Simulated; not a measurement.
**YOF: short molecular dynamics at 1800 K**

All numbers below come from an electronic-structure code, DFT PBE, scalar-relativistic, plane waves, PAW. Cutoff 420 eV, shifted (0.5, 0.5, 0.5 steps) 2×2×2 k-points, Fermi–Dirac smearing of 0.16 eV. The mesh is coarse. No spin polarisation.

18 atoms, starting at 1.06 times the perfect crystal's volume (space group P4/nmm, the cell as given, not relaxed at this level); Langevin thermostat and barostat at 1800 K (friction 0.05 fs⁻¹), target pressure 0 GPa; 63 steps of 2 fs. The run is short and not equilibrated. The steps keep the starting cell's plane waves.

First frame:

```xyz
18
Lattice="-3.9074 3.9074 0.0000 0.0000 0.0000 -5.5535 -3.9074 -7.8149 0.0000" Properties=species:S:1:pos:R:3 pbc="T T T"
Y    -1.9537   -3.9074   -1.6023
Y    -1.9537    0.0000   -1.6023
Y    -5.8611   -3.9074   -1.6023
Y    -3.9074   -1.9537   -3.9512
Y    -3.9074    1.9537   -3.9512
Y    -3.9074   -5.8611   -3.9512
O    -3.9074   -3.9074   -2.7767
O    -3.9074    0.0000   -2.7767
O     0.0000    0.0000   -2.7767
O    -1.9537   -1.9537   -2.7767
O    -1.9537    1.9537   -2.7767
O    -5.8611   -1.9537   -2.7767
F    -1.9537   -1.9537    0.0000
F    -1.9537    1.9537    0.0000
F    -5.8611   -1.9537    0.0000
F    -3.9074   -3.9074    0.0000
F    -3.9074    0.0000    0.0000
F     0.0000    0.0000    0.0000
```

```
Mean temperature over the second half                                                                                                                                                                                                                                                  : 1899 K
Mean pressure over the second half (kinetic part included)                                                                                                                                                                                                                             : 6.1 GPa
Mean potential energy above the perfect crystal (as given, at volume ratio 1; besides heat the difference comes from the volume, 6 % larger, and the crystal's own forces of up to 0.06 eV/Å and pressure of 3.0 GPa; its own run had another smearing, without effect beside its gap) : 194 meV/atom
Mean volume over the second half                                                                                                                                                                                                                                                       : 14.12 Å³/atom
Mean-square drift of F from first to last step (mean shift of all atoms removed)                                                                                                                                                                                                       : 0.48 Å²
Mean-square drift of O from first to last step (mean shift of all atoms removed)                                                                                                                                                                                                       : 0.12 Å²
Mean-square drift of Y from first to last step (mean shift of all atoms removed)                                                                                                                                                                                                       : 0.05 Å²
```

Pair distribution functions g(r), second half of the run, up to half the cell's height:

| r (Å) | F-F | F-O | F-Y | O-O |
| --- | --- | --- | --- | --- |
| 1.85 | 0.0 | 0.0 | 0.0 | 0.0 |
| 1.95 | 0.0 | 0.0 | 0.1 | 0.0 |
| 2.05 | 0.0 | 0.0 | 0.6 | 0.0 |
| 2.15 | 0.6 | 0.0 | 1.4 | 0.0 |
| 2.25 | 0.4 | 0.0 | 2.2 | 0.0 |
| 2.35 | 1.0 | 0.1 | 3.0 | 0.0 |
| 2.45 | 2.1 | 0.5 | 4.4 | 0.7 |
| 2.55 | 1.6 | 0.6 | 2.6 | 1.5 |

Along the run (potential energy from its first value; pressure with the kinetic part):

| t (fs) | T (K) | ΔE_pot (meV/atom) | P (GPa) |
| --- | --- | --- | --- |
| 0.0 | 1700 | 0.0 | -3.0 |
| 4.0 | 1074 | 9.3 | -3.6 |
| 8.0 | 1519 | 30.4 | -2.5 |
| 12.0 | 1391 | 64.0 | -1.6 |
| 16.0 | 1184 | 89.3 | -1.1 |
| 20.0 | 1438 | 99.4 | -0.2 |
| 24.0 | 1697 | 104.4 | 0.8 |
| 28.0 | 1648 | 113.1 | 1.4 |
| 32.0 | 1538 | 124.2 | 1.7 |
| 36.0 | 1520 | 128.8 | 1.6 |
| 40.0 | 1473 | 131.8 | 1.4 |
| 44.0 | 2035 | 136.7 | 2.0 |
| 48.0 | 1750 | 144.8 | 1.8 |
| 52.0 | 1527 | 156.7 | 2.3 |
| 56.0 | 1426 | 167.6 | 3.2 |
| 60.0 | 1618 | 168.9 | 4.0 |
| 64.0 | 2040 | 172.0 | 5.5 |
| 68.0 | 2006 | 185.3 | 6.8 |
| 72.0 | 1481 | 203.0 | 7.7 |
| 76.0 | 1833 | 200.4 | 8.5 |
| 80.0 | 1922 | 186.5 | 8.4 |
| 84.0 | 1396 | 191.8 | 8.4 |
| 88.0 | 1364 | 191.1 | 8.5 |
| 92.0 | 1704 | 181.7 | 8.3 |
| 96.0 | 1713 | 170.2 | 6.9 |
| 100.0 | 1702 | 167.0 | 5.7 |
| 104.0 | 1896 | 168.0 | 5.0 |
| 108.0 | 1903 | 164.1 | 3.9 |
| 112.0 | 2670 | 161.6 | 3.3 |
| 116.0 | 2572 | 179.8 | 2.8 |
| 120.0 | 2420 | 217.1 | 3.5 |
| 124.0 | 1640 | 262.9 | 4.1 |

Cost: 1 run of about 4.6 core-minutes (earlier runs that led there not counted), on Intel Xeon 6975P-C (Granite Rapids) (shared hosts).